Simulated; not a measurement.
Set up this calculation, as the native input.

```
Task                : band structure
Functional          : r2SCAN
Potentials or basis : all-electron LAPW, scalar-relativistic
Cutoff              : 284 eV (chosen from the basis error)
Basis error allowed : 0.002 eV/atom
k mesh              : 14 × 14 × 14
Occupations         : fermi-dirac, width 0.05 eV
Spin                : collinear spin, ferromagnetic start
Starting moments    : [3.0, 3.0, 0.0] μB
```

Fe2Si:

```
Fe Si
1.0
    -1.34748    1.34748    4.45257
     1.34748   -1.34748    4.45257
     1.34748    1.34748   -4.45257
Fe Si
2 1
Direct
  0.66037 0.66037 0.00000
  0.33963 0.33963 0.00000
  0.00000 0.00000 0.00000
```

The cell comes from a database or a generator and needn't be the stable form of this composition.

One way to write it, as run:

input.yaml

```yaml
crystal:
  lattice:
    - [-1.347484, 1.347484, 4.452568]
    - [1.347484, -1.347484, 4.452568]
    - [1.347484, 1.347484, -4.452568]
  atoms:
    - { symbol: Fe, position: [0.660368, 0.660368, 0.0], spin: 3.0 }
    - { symbol: Fe, position: [0.339632, 0.339632, 0.0], spin: 3.0 }
    - { symbol: Si, position: [0.0, 0.0, 0.0] }
kpoints:
  mp_grid: { grid: [14, 14, 14] }
  band_path:
    path:
      - [0.0, 0.0, 0.0]
      - [-0.5, 0.5, 0.0]
      - [-0.5, 0.5, -0.0457926859]
      - [-0.2728963429, 0.2728963429, -0.2728963429]
      - [0.0, 0.0, 0.0]
      - [0.5, 0.5, -0.5]
      - [0.2728963429, 0.7271036571, -0.7271036571]
      - [0.0, 0.5, -0.5]
    npoints: 12
scf:
  occupations: { method: fermi_dirac, width: 0.05 }
hamiltonian:
  xc: r2scan
  pseudopotentials: { kind: all_electron, lapw: { basis_error: 0.002 } }
magnetization:
  spin_polarized: true
output:
  forces: true
  stress: true
  eigenvalues: true
```

Potentials or basis: all-electron LAPW, scalar-relativistic.

Launch:

```sh
$ dft run input.yaml --threads 4 --pin off --max-ram 12288MiB --backend cpu --events-out ev --progress --plain --runs-dir out
```

It gave:

```
Pressure                : 2.6 GPa
Largest force           : 0.797 eV/Å
Band gap along the path : none (metal or under the smearing width)
Net moment              : 3.56 μB per cell
Absolute moment         : 4.23 μB per cell
Site moments            : Fe +1.93; Si -0.13 μB
```

Run time: 59 s on 4 threads of Arm Neoverse V2, with other jobs on the host, peak memory 1.5 GiB.
